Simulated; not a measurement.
The system is NaGdSe2.

```
Gd Se Na
1.0
     2.08535    1.20398    6.91235
    -2.08535    1.20398    6.91235
     0.00000   -2.40796    6.91235
Gd Se Na
1 2 1
Direct
  0.00000 0.00000 0.00000
  0.25547 0.25547 0.25547
  0.74453 0.74453 0.74453
  0.50000 0.50000 0.50000
```

The cell comes from a database or a generator and needn't be the stable form of this composition.

Base run:

| Item | Value |
| --- | --- |
| Program | unnamed code |
| Functional | PBE0 |
| Potentials or basis | built-in PAW |
| Cutoff | 420 eV (not typed: the program's choice for these potentials) |
| k mesh | 6 × 6 × 6 |
| Occupations | fermi-dirac, width 0.05 eV |
| Spin | collinear spin, ferromagnetic start |
| Starting moments | [7.0, 0.0, 0.0, 0.0] μB |

Its results: band gap on the k mesh 3.03 eV, indirect (least direct gap 4.06 eV); pressure 0.3 GPa; net moment 7.00 μB per cell; site moments Gd +7.01; Se -0.03; Na -0.00 μB; largest force 0.020 eV/Å.

**Question.** The run is repeated on the same cell with these changes: functional from PBE0 to HSE06. What comes out?

**Answer.** Band gap on the k mesh 2.36 eV, indirect (least direct gap 3.36 eV); pressure 0.4 GPa; net moment 7.00 μB per cell; site moments Gd +7.01; Se -0.03; Na -0.00 μB; largest force 0.026 eV/Å.

Caveats: the magnetic or orbital state may not be the lowest; spin-orbit coupling is left out, which moves the levels of the heavy elements; a cell with one magnetic atom can't hold antiferromagnetic order, which such compounds often take; the PAW data sets come from PBE, with cores solved anew for the run's functional, which leaves a small shift of forces and pressure; the thresholds are loose for stress.

Wall-clock times with 4 atoms in the input: HSE06 band structure, 7.1 min; PBE0 band structure, 7.5 min. They ran on one NVIDIA H100 GPU, with 2 threads of AMD EPYC 7R13 (Zen 3). The times give a sense of scale, and aren't a controlled comparison. The hosts were shared, so the times are rough. The program was a development build.
